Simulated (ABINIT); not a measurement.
# HfS2 (P-3m1) in ABINIT: a series of runs

The runs below take HfS2 through single point, relaxation of cell and atoms, with PBEsol, PBE.

Everything below comes from runs of ABINIT 10.8.3 (patched build). Logs are shortened: lines on timing, memory, paths and dates and some standing lists are left out, and cuts for length are marked. The log counts tension as positive stress, the text compression.

**Experimental background.**

“Stress-Tuned Optical Transitions in Layered 1T-MX2 (M=Hf, Zr, Sn; X=S, Se) Crystals”, 2022, pmc:9565717 quotes, for a bulk crystal of HfS2: band gap 1.96 eV (indirect).

“Stress-Tuned Optical Transitions in Layered 1T-MX2 (M= Hf, Zr, Sn; X= S, Se) Crystals”, 2022, arxiv:2210.12074 quotes, for a bulk crystal of HfS2: band gap 1.96 eV (indirect).

The runs below are set against these values where they give the same quantity.

## (1) The structure

The structure is trigonal, space group P-3m1 (No. 164). The conventional cell has a = 3.640 Å, b = 3.640 Å, c = 6.056 Å, α = 90.00°, β = 90.00°, γ = 120.00°. Hf (site symmetry -3m) has 6 S at 2.54 Å as nearest neighbours. S (site symmetry 3m) has 3 Hf at 2.54 Å as nearest neighbours.

The cell is a database's computed one.

## (2) Single point, PBEsol

Contents of run.abi:

```
# Pseudopotentials
pp_dirpath "./"
pseudos "Hf.upf, S.upf"

# Structure
acell 3*1.0 Angstrom
rprim
     3.6396641800     0.0000000000     0.0000000000
    -1.8198320900     3.1520416411     0.0000000000
     0.0000000000     0.0000000000     6.0555624700
ntypat 2
znucl 72 16
natom 3
typat 1 2 2
xred
     0.0000000000     0.0000000000     0.0000000000
     0.3333333333     0.6666666667     0.2360479500
     0.6666666667     0.3333333333     0.7639520500

# Plane-wave basis
ecut 25.0

# k points
kptopt 1
ngkpt 6 6 4
nshiftk 1
shiftk 0.0 0.0 0.0

# Exchange and correlation
ixc -116133

# Bands and occupations
nband 16
occopt 3
tsmear 0.00183747

# SCF cycle
nstep 100
tolvrs 1.0e-10

# Output
iomode 3
prtwf 0
prtden 0
prteig 0
prtebands 0
enunit 1
```

Potentials or basis: PseudoDojo NC SR PBEsol v0.4.1 standard.

The run is started by

```
abinit run.abi > log 2>&1
```

run.abo:

```text
.Version 10.8.3 of ABINIT
 Symmetries : space group P-3 m 1 (#164); Bravais hP (primitive hexag.)
================================================================================
 Values of the parameters that define the memory need of the present run
     intxc =       0    ionmov =       0      iscf =       7    lmnmax =       8
     lnmax =       8     mgfft =      54  mpssoang =       4    mqgrid =    3001
     natom =       3  nloc_mem =       1    nspden =       1   nspinor =       1
    nsppol =       1      nsym =      12    n1xccc =    2501    ntypat =       2
    occopt =       3   xclevel =       2
       mpw =        2820          nfft =       55296          nkpt =          24
================================================================================
================================================================================

--------------------------------------------------------------------------------
------------- Echo of variables that govern the present computation ------------
--------------------------------------------------------------------------------
 -outvars: echo values of preprocessed input variables --------
            acell      1.8897261259E+00  1.8897261259E+00  1.8897261259E+00 Bohr
              amu      1.78490000E+02  3.20660000E+01
             ecut      2.50000000E+01 Hartree
           enunit           1
              ixc     -116133
         kptrlatt        6    0    0      0    6    0      0    0    4
          kptrlen      4.12678109E+01
            natom           3
            nband          16
            ngfft          32      32      54
             nkpt          24
            nstep         100
             nsym          12
           ntypat           2
           occopt           3
           prtden           0
        prtebands           0
           prteig           0
            prtwf           0
            rprim      3.6396641800E+00  0.0000000000E+00  0.0000000000E+00
                      -1.8198320900E+00  3.1520416411E+00  0.0000000000E+00
                       0.0000000000E+00  0.0000000000E+00  6.0555624700E+00
          spgroup         164
           tolvrs      1.00000000E-10
           tsmear      1.83747000E-03 Hartree
            typat      1  2  2
           xangst      0.0000000000E+00  0.0000000000E+00  0.0000000000E+00
                      -4.5901713174E-16  2.1013610941E+00  1.4294031071E+00
                       1.8198320900E+00  1.0506805470E+00  4.6261593629E+00
            xcart      0.0000000000E+00  0.0000000000E+00  0.0000000000E+00
                      -8.6741666610E-16  3.9709969594E+00  2.7011803960E+00
                       3.4389842452E+00  1.9854984797E+00  8.7421742106E+00
             xred      0.0000000000E+00  0.0000000000E+00  0.0000000000E+00
                       3.3333333333E-01  6.6666666667E-01  2.3604795000E-01
                       6.6666666667E-01  3.3333333333E-01  7.6395205000E-01
            znucl       72.00000   16.00000

================================================================================

 chkinp: Checking input parameters for consistency.

================================================================================
== DATASET  1 ==================================================================

--- !DatasetInfo
iteration_state: {dtset: 1, }
dimensions: {natom: 3, nkpt: 24, mband: 16, nsppol: 1, nspinor: 1, nspden: 1, mpw: 2820, }
cutoff_energies: {ecut:  25.0, pawecutdg:  -1.0, }
electrons: {nelect:   2.40000000E+01, charge:   0.00000000E+00, occopt:   3.00000000E+00, tsmear:   1.83747000E-03, }
meta: {optdriver: 0, ionmov: 0, optcell: 0, iscf: 7, paral_kgb: 0, }
...

 Real(R)+Recip(G) space primitive vectors, cartesian coordinates (Bohr,Bohr^-1):
 R(1)=  6.8779685  0.0000000  0.0000000  G(1)=  0.1453918  0.0839420  0.0000000
 R(2)= -3.4389842  5.9564954  0.0000000  G(2)=  0.0000000  0.1678840  0.0000000
 R(3)=  0.0000000  0.0000000 11.4433546  G(3)=  0.0000000  0.0000000  0.0873870
 Unit cell volume ucvol=  4.6881808E+02 bohr^3
 Angles (23,13,12)=  9.00000000E+01  9.00000000E+01  1.20000000E+02 degrees

 getcut: wavevector=  0.0000  0.0000  0.0000  ngfft=  32  32  54
         ecut(hartree)=     25.000   => boxcut(ratio)=   2.06707

--- Pseudopotential description ------------------------------------------------
- pspini: atom type   1  psp file is ./Hf.upf
12 -116133 3 -1 1656                          pspcod,pspxc,lmax,lloc,mmax
     nproj     2     2     2     2

- pspini: atom type   2  psp file is ./S.upf
12 -116133 2 -1 1146                          pspcod,pspxc,lmax,lloc,mmax
     nproj     2     2     2     0

   9.46262911E+02                                ecore*ucvol(ha*bohr**3)
--------------------------------------------------------------------------------

================================================================================

--- !BeginCycle
iteration_state: {dtset: 1, }
solver: {iscf: 7, nstep: 100, nline: 4, wfoptalg: 0, }
tolerances: {tolvrs: 1.00E-10, }
...

     iter   Etot(hartree)      deltaE(h)  residm     vres2
 ETOT  1  -78.520390190088    -7.852E+01 6.096E-02 1.527E+02
 ETOT  2  -78.560942293573    -4.055E-02 1.097E-02 1.565E+02
 ETOT  3  -78.590052840933    -2.911E-02 2.155E-03 9.451E-01
 ETOT  4  -78.590237911258    -1.851E-04 1.930E-03 9.927E-02
 ETOT  5  -78.590247324879    -9.414E-06 2.169E-03 7.653E-03
 ETOT  6  -78.590247748721    -4.238E-07 1.783E-03 1.421E-03
 ETOT  7  -78.590247849308    -1.006E-07 1.641E-03 1.130E-05
 ETOT  8  -78.590247849876    -5.678E-10 9.226E-04 5.246E-07
 ETOT  9  -78.590247849911    -3.486E-11 7.523E-04 1.310E-08
 ETOT 10  -78.590247849911     3.268E-13 3.517E-04 3.270E-10
 ETOT 11  -78.590247849913    -2.458E-12 2.747E-04 9.831E-12

 At SCF step   11       vres2   =  9.83E-12 < tolvrs=  1.00E-10 =>converged.

 Cartesian components of stress tensor (hartree/bohr^3)
  sigma(1 1)=  7.56827342E-05  sigma(3 2)=  0.00000000E+00
  sigma(2 2)=  7.56827343E-05  sigma(3 1)=  0.00000000E+00
  sigma(3 3)=  2.60378949E-05  sigma(2 1)=  0.00000000E+00

--- !ResultsGS
iteration_state: {dtset: 1, }
comment   : Summary of ground state results
lattice_vectors:
- [  6.8779685,   0.0000000,   0.0000000, ]
- [ -3.4389842,   5.9564954,   0.0000000, ]
- [  0.0000000,   0.0000000,  11.4433546, ]
lattice_lengths: [   6.87797,    6.87797,   11.44335, ]
lattice_angles: [ 90.000,  90.000, 120.000, ] # degrees, (23, 13, 12)
lattice_volume:   4.6881808E+02
convergence: {deltae: -2.458E-12, res2:  9.831E-12, residm:  2.747E-04, diffor: null, }
etotal    :  -7.85902478E+01
entropy   :   0.00000000E+00
fermie    :   1.80544299E-01
cartesian_stress_tensor: # hartree/bohr^3
- [  7.56827342E-05,   0.00000000E+00,   0.00000000E+00, ]
- [  0.00000000E+00,   7.56827343E-05,   0.00000000E+00, ]
- [  0.00000000E+00,   0.00000000E+00,   2.60378949E-05, ]
pressure_GPa:  -1.7398E+00
xred      :
- [  0.0000E+00,   0.0000E+00,   0.0000E+00, Hf]
- [  3.3333E-01,   6.6667E-01,   2.3605E-01,  S]
- [  6.6667E-01,   3.3333E-01,   7.6395E-01,  S]
cartesian_forces: # hartree/bohr
- [  2.60992300E-29,   1.50683975E-29,  -0.00000000E+00, ]
- [  1.04396920E-28,   2.41094359E-28,  -9.80896771E-04, ]
- [ -1.30496150E-28,  -2.56162757E-28,   9.80896771E-04, ]
force_length_stats: {min:   3.01367949E-29, max:   9.80896771E-04, mean:   6.53931181E-04, }
...

 Integrated electronic density in atomic spheres:
 ------------------------------------------------
 Atom  Sphere_radius  Integrated_density
    1        2.00000          8.33058225
    2        2.00000          3.93652126
    3        2.00000          3.93652126
================================================================================

 ----iterations are completed or convergence reached----

 Mean square residual over all n,k,spin=   13.909E-07; max=  27.469E-05
 reduced coordinates (array xred) for    3 atoms
       0.000000000000      0.000000000000      0.000000000000
       0.333333333333      0.666666666667      0.236047950000
       0.666666666667      0.333333333333      0.763952050000
 rms dE/dt=  5.2914E-03; max dE/dt=  1.1225E-02; dE/dt below (all hartree)
    1       0.000000000000      0.000000000000      0.000000000000
    2      -0.000000000000     -0.000000000000      0.011224749585
    3       0.000000000000      0.000000000000     -0.011224749585

 cartesian coordinates (angstrom) at end:
    1      0.00000000000000     0.00000000000000     0.00000000000000
    2     -0.00000000000000     2.10136109406667     1.42940310714044
    3      1.81983209000000     1.05068054703333     4.62615936285956

 cartesian forces (hartree/bohr) at end:
    1      0.00000000000000     0.00000000000000    -0.00000000000000
    2      0.00000000000000     0.00000000000000    -0.00098089677114
    3     -0.00000000000000    -0.00000000000000     0.00098089677114
 frms,max,avg= 4.6239917E-04 9.8089677E-04   0.000E+00  0.000E+00  0.000E+00 h/b

 cartesian forces (eV/Angstrom) at end:
    1      0.00000000000000     0.00000000000000    -0.00000000000000
    2      0.00000000000000     0.00000000000000    -0.05043973998728
    3     -0.00000000000000    -0.00000000000000     0.05043973998728
 frms,max,avg= 2.3777521E-02 5.0439740E-02   0.000E+00  0.000E+00  0.000E+00 e/A
 length scales=  1.889726125908  1.889726125908  1.889726125908 bohr
              =  1.000000000000  1.000000000000  1.000000000000 angstroms
 Fermi (or HOMO) energy (eV) =   4.91286   Average Vxc (eV)=  -9.81593
 Eigenvalues (   eV  ) for nkpt=  24  k points:
 kpt#   1, nband= 16, wtk=  0.00694, kpt=  0.0000  0.0000  0.0000 (reduced coord)
 -57.61204  -26.26520  -26.15447  -26.15447   -8.64350   -6.96447   -0.24234    1.58522
   1.58522    4.28923    4.32283    4.32283    6.31815    6.31815    6.99429    9.69576
 prteigrs : prtvol=0 or 1, do not print more k-points.

--- !EnergyTerms
iteration_state     : {dtset: 1, }
comment             : Components of total free energy in Hartree
kinetic             :  2.20748163922215E+01
hartree             :  1.85127405779279E+01
xc                  : -2.04506335244094E+01
Ewald energy        : -4.65583702050105E+01
psp_core            :  2.01840106577064E+00
local_psp           : -5.98961175112056E+01
non_local_psp       :  5.70891539892403E+00
internal            : -7.85902478057815E+01
'-kT*entropy'       : -4.41316971816624E-08
total_energy        : -7.85902478499132E+01
total_energy_eV     : -2.13854958941136E+03
band_energy         : -1.02599315452198E+01
...

 Cartesian components of stress tensor (hartree/bohr^3)
  sigma(1 1)=  7.56827342E-05  sigma(3 2)=  0.00000000E+00
  sigma(2 2)=  7.56827343E-05  sigma(3 1)=  0.00000000E+00
  sigma(3 3)=  2.60378949E-05  sigma(2 1)=  0.00000000E+00

-Cartesian components of stress tensor (GPa)         [Pressure= -1.7398E+00 GPa]
- sigma(1 1)=  2.22666292E+00  sigma(3 2)=  0.00000000E+00
- sigma(2 2)=  2.22666292E+00  sigma(3 1)=  0.00000000E+00
- sigma(3 3)=  7.66061316E-01  sigma(2 1)=  0.00000000E+00

== END DATASET(S) ==============================================================
================================================================================

 -outvars: echo values of variables after computation  --------
            acell      1.8897261259E+00  1.8897261259E+00  1.8897261259E+00 Bohr
           etotal     -7.8590247850E+01
            fcart      2.6099229997E-29  1.5068397464E-29 -0.0000000000E+00
                       1.0439691999E-28  2.4109435943E-28 -9.8089677114E-04
                      -1.3049614998E-28 -2.5616275689E-28  9.8089677114E-04
            rprim      3.6396641800E+00  0.0000000000E+00  0.0000000000E+00
                      -1.8198320900E+00  3.1520416411E+00  0.0000000000E+00
                       0.0000000000E+00  0.0000000000E+00  6.0555624700E+00
           strten      7.5682734201E-05  7.5682734269E-05  2.6037894908E-05
                       0.0000000000E+00  0.0000000000E+00  0.0000000000E+00
           xangst      0.0000000000E+00  0.0000000000E+00  0.0000000000E+00
                      -4.5901713174E-16  2.1013610941E+00  1.4294031071E+00
                       1.8198320900E+00  1.0506805470E+00  4.6261593629E+00
             xred      0.0000000000E+00  0.0000000000E+00  0.0000000000E+00
                       3.3333333333E-01  6.6666666667E-01  2.3604795000E-01
                       6.6666666667E-01  3.3333333333E-01  7.6395205000E-01
 Calculation completed.
```

It took 31 s on 1 thread of Arm Neoverse V2, shared host; peak memory 0.08 GiB.

Results:

```yaml
Free_energy: -2138.5496 eV
Pressure: -1.7 GPa
Largest_force: 0.050 eV/Å
Band_gap_on_the_k_mesh: 1.14 eV, indirect (least direct gap 1.92 eV)
Valence_electrons_inside_the_program's_atomic_spheres: Hf 8.33; S 3.94
```

Forces in eV/Å, atoms in the order of the input:
```
Hf   0.000  0.000  0.000
S    0.000  0.000 -0.050
S    0.000  0.000  0.050
```

Stress tensor (GPa, compression positive):
```
-2.23  0.00  0.00
 0.00 -2.23  0.00
 0.00  0.00 -0.77
```

Caveat: spin-orbit coupling is left out, which moves the levels of the heavy elements; this functional lacks dispersion, which binds the layers, so the pressure and a relaxed spacing across them are unreliable.

## (3) Single point, PBE

run.abi: that of step 2 with these lines changed.

```diff
@@ -5,7 +5,7 @@
 # Structure
-acell 3*1.0 Angstrom
+acell 6.8779684858 6.8779684858 11.4433545989
 rprim
-     3.6396641800     0.0000000000     0.0000000000
-    -1.8198320900     3.1520416411     0.0000000000
-     0.0000000000     0.0000000000     6.0555624700
+     1.0000000000     0.0000000000     0.0000000000
+    -0.5000000000     0.8660254038     0.0000000000
+     0.0000000000     0.0000000000     1.0000000000
 ntypat 2
@@ -29,3 +29,3 @@
 # Exchange and correlation
-ixc -116133
+ixc 11
 
@@ -34,3 +34,3 @@
 occopt 3
-tsmear 0.00183747
+tsmear 0.05 eV
 
@@ -47 +47,2 @@
 enunit 1
+prtvol 2
```

Potentials or basis: PseudoDojo NC SR PBE v0.4.1 standard.

The run is started by

```
abinit run.abi > log 2>&1
```

Wall time 25 s (1 thread of Intel Xeon 6975P-C (Granite Rapids), shared host); peak memory 0.07 GiB.

Results (log left out):

- Free energy: -2140.4388 eV
- Largest force: 0.189 eV/Å
- Band gap on the k mesh: 1.24 eV, indirect (least direct gap 2.00 eV)
- Valence electrons inside the program's atomic spheres: Hf 8.33; S 3.96

Forces on the atoms (eV/Å):
```
Hf   0.000  0.000  0.000
S    0.000  0.000  0.189
S    0.000  0.000 -0.189
```

Levels at points of the mesh, in eV from the valence-band top:
| k point | band 9 | band 10 | band 11 | band 12 | band 13 | band 14 | band 15 | band 16 |
| --- | --- | --- | --- | --- | --- | --- | --- | --- |
| (0.00, 0.00, 0.00) | -2.71 | -0.02 | 0.00 | 0.00 | 2.08 | 2.08 | 2.76 | 5.57 |
| (0.50, 0.00, 0.00) | -2.40 | -2.34 | -1.70 | -1.19 | 1.38 | 4.12 | 4.13 | 6.42 |
| (0.00, 0.00, 0.50) | -2.68 | -1.55 | -0.09 | -0.09 | 2.05 | 2.05 | 3.01 | 5.94 |
| (0.50, 0.00, 0.50) | -2.50 | -2.23 | -1.02 | -0.86 | 1.24 | 4.11 | 4.17 | 5.91 |

Caveat: the cutoff is too short for stress, so the log's stress isn't used; spin-orbit coupling is left out, which moves the levels of the heavy elements; this functional lacks dispersion, which binds the layers, so the pressure and a relaxed spacing across them are unreliable.

(Continued in part 2 of 2.)
